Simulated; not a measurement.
The system is SiO2.

```
Si O
1.0
    -5.10850    3.97895    2.47825
     5.10850   -3.97895    2.47825
     5.10850    3.97895   -2.47825
Si O
4 8
Cartesian
  4.0681 -2.8378 2.4783
  1.0404 6.8167 0.0000
  6.1489 1.1412 0.0000
  -1.0404 2.8378 2.4783
  0.0000 0.0000 4.4891
  0.0000 3.9790 2.0108
  7.6628 0.6006 -0.2060
  -2.5543 3.3784 2.2722
  4.2980 -1.5167 1.5624
  5.9190 1.5167 1.5624
  5.9190 2.4623 -0.9158
  -0.8105 1.5167 1.5624
```

```yaml
Program: an electronic-structure code
Task: single point
Functional: PBE
Potentials_or_basis: all-electron LAPW, scalar-relativistic
Cutoff: 553 eV (chosen from the basis error)
Basis_error_allowed: 0.001 eV/atom
k_mesh: 6 × 6 × 6
Occupations: fermi-dirac, width 0.05 eV
Spin: no spin polarisation
```

On this cell: pressure 3.0 GPa; largest force 0.410 eV/Å; band gap on the k mesh 5.74 eV, indirect (least direct gap 6.02 eV).

The same run follows on a disturbed copy (atoms moved at random, drawn with an rms of 0.05 Å):

```
Si O
1.0
    -5.10850    3.97895    2.47825
     5.10850   -3.97895    2.47825
     5.10850    3.97895   -2.47825
Si O
4 8
Direct
  0.14761 0.90299 0.04858
  0.85654 0.10382 0.96193
  0.14183 0.59638 0.73957
  0.84834 0.39405 0.24565
  0.91008 0.90612 0.00004
  0.89741 0.39635 0.49266
  0.02957 0.70688 0.82282
  0.87897 0.20335 0.17530
  0.12114 0.73348 0.23198
  0.51268 0.90001 0.76864
  0.13055 0.39276 0.89807
  0.51011 0.24361 0.11510
```

Question: What does the disturbed cell give?

Answer: The energy moves by +24.1 meV/atom; pressure 2.1 GPa; largest force 2.176 eV/Å; band gap on the k mesh 5.60 eV, indirect (least direct gap 5.89 eV).

Forces in eV/Å, atoms in the order of the input:
```
Si  -1.770 -0.629  0.162
Si  -1.675  0.804 -0.304
Si   0.905  0.251 -0.270
Si   0.441  2.081  0.397
O    1.341 -1.089 -0.090
O    0.533  0.801  0.383
O   -0.276  0.691  0.237
O    0.605  0.343 -0.267
O    0.082  0.157  0.581
O   -0.168 -0.586 -1.239
O   -0.140 -1.478  1.591
O    0.123 -1.346 -1.181
```

Stress tensor (GPa, compression positive):
```
 0.50 -0.26 -1.07
-0.26  2.78  1.42
-1.07  1.42  2.87
```

A k mesh can miss the band edges.

Run times: of two timed runs behind this (PBE single point; inputs of 12 atoms), the shorter needed 7.8 min of wall time and the longer 22 min, on 8 threads of AMD EPYC 7571. Launch command: `dft run input.yaml --threads 8 --pin off --max-ram 24576MiB --backend cpu --events-out ev --progress --plain --runs-dir out`. The hosts were shared, and the program was a development build.
